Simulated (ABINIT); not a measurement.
Runs of ABINIT 10.8.3 (patched build) on MnPd. It takes space group Pm-3m (No. 221, cubic). The conventional cell has a = 3.110 Å, b = 3.110 Å, c = 3.110 Å, α = 90.00°, β = 90.00°, γ = 90.00°. Pd (site symmetry m-3m) is surrounded by 8 Mn at 2.69 Å. Around Mn (site symmetry m-3m) lie 8 Pd at 2.69 Å. The cell comes from a database or a generator and needn't be the stable form of this composition.

```tsv
level	gap on the mesh (eV)	pressure (GPa)	moment (μB)
BLYP	none	(a)	4.47
AM05	none	-5.3	4.53
RPBE	none	(b)	4.53
PBEsol	none	-5.1	4.53
LDA	none	-10.7	4.49
```

Alike in all rows: task band structure; potentials or basis JTH PAW PBE v2.0; spin collinear, ferromagnetic start; cell as given; k mesh 7 × 7 × 7; cutoff (eV) 844; smearing fermi-dirac 0.05 eV.

Question: Estimate the missing entries.

Answer: (a) 8.9; (b) 6.3.

Caveats: the PAW data sets were made with another functional, which shifts forces and pressure a little.

A k mesh can miss the band edges, and the runs leave out spin-orbit coupling on Pd.

A gap of «none» marks a metal or a gap under the smearing width.

Runs at the PBE level aren't shown here.

Wall time of the runs with 2 atoms in the input: LDA band structure, 3 min; RPBE band structure, 3.1 min; PBEsol band structure, 3.6 min; AM05 band structure, 3.9 min; BLYP band structure, 4.1 min. They ran on one thread of Arm Neoverse V1. Launch command: `abinit run.abi > log 2>&1`. This isn't a like-for-like benchmark. The hosts were shared with other jobs.
